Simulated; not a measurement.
A 2-atom cell of RbBr (Pm-3m) from a materials database, relaxed with r2SCAN, was run under altered settings. All numbers are computed, without spin polarisation but where a row says otherwise.

```
Rb Br
1.0
     4.12425    0.00000    0.00000
     0.00000    4.12425    0.00000
     0.00000    0.00000    4.12425
Rb Br
1 1
Direct
  0.00000 0.00000 0.00000
  0.50000 0.50000 0.50000
```

The base run's other keys:
```yaml
kpoints:
  mp_grid: { grid: [4, 4, 4] }
hamiltonian:
  xc: pbe
scf:
  occupations: { method: fixed }
  n_extra_bands: 4
```

It takes 7 iterations with 1357 plane waves at 420 eV and 10 k points, and leaves a mean stress of +0.85 GPa. The gap over this mesh is 4.085 eV. It ran on 4 threads of Arm Neoverse N1, on a shared host.

Outcomes, with energy and stress as changes against the base:
```tsv
setting	outcome	ΔF (meV/atom)	Δ mean stress (GPa)	gap on the mesh (eV)	iterations	wall time
kpoints.mp_grid.grid: [3, 3, 3]	converged	+8.6	+0.11	4.174	6	0.41 s
scf.occupations: gaussian 0.2	converged	0.0	0.00	4.085	7	0.53 s
scf.occupations: cold 0.001	converged	0.0	0.00	4.085	7	0.54 s
basis.xc_grid: 1	converged	0.0	0.00	4.085	7	0.5 s
hamiltonian.xc: pbesol	converged	–	-1.41	3.907	6	0.59 s
scf.occupations: methfessel_paxton 0.001	converged	0.0	0.00	4.085	7	0.53 s
basis.ecutwfc: 900	converged	-0.4	0.00	4.085	7	1.1 s
scf.occupations: methfessel_paxton 0.5	converged	0.0	0.00	4.085	6	0.52 s
scf.mixing.ndim: 2	converged	0.0	0.00	4.085	6	0.52 s
scf.occupations: cold 0.5	converged	0.0	0.00	4.085	6	0.52 s
basis.ecutwfc: 300	converged, warned	+10.9	-0.01	4.092	6	0.39 s
scf.max_iter: 2	not converged	–	–	–	2	0.35 s
```
A dash marks a value that wasn't obtained or can't be compared. Stress is positive in compression. The base took 0.53 s.

- kpoints.mp_grid.grid: [3, 3, 3]. The free energy moves by +8.6 meV an atom, the mean stress by +0.11 GPa and the gap on the mesh by +0.088 eV (to 4.174). The gap changes mostly because other points are sampled; a mesh that misses a band edge overestimates it. The mesh is too coarse.
- hamiltonian.xc: pbesol. The mean stress moves by -1.41 GPa and the gap on the mesh by -0.178 eV (to 3.907). It's another functional on the same cell, so totals aren't comparable.
- basis.ecutwfc: 300. 799 plane waves in place of 1357. The free energy moves by +10.9 meV an atom, the mean stress by -0.01 GPa and the gap on the mesh by +0.007 eV (to 4.092). The basis is too small: these are errors of the cutoff. Warned: cutoff below recommended.
- scf.max_iter: 2. The run did not converge. It stopped after 2 iterations; the base needs 7. Nothing that it printed is a property of the solid. Error: did not converge after 2 iterations: dr2 = 9.05e-6 (threshold 1.00e-7), under the density mixer `msr1`, which `scf.mixing.algorithm: auto` chose by the deck's other keys (type `scf.mixing.algorithm: msr1` to keep it) […]

Within 1 meV an atom, 0.1 GPa and 0.005 eV of the base stay: scf.occupations: gaussian 0.2; scf.occupations: cold 0.001; basis.xc_grid: 1; scf.occupations: methfessel_paxton 0.001; basis.ecutwfc: 900; scf.occupations: methfessel_paxton 0.5; scf.mixing.ndim: 2; scf.occupations: cold 0.5.

The runs are scalar-relativistic, without spin-orbit coupling.
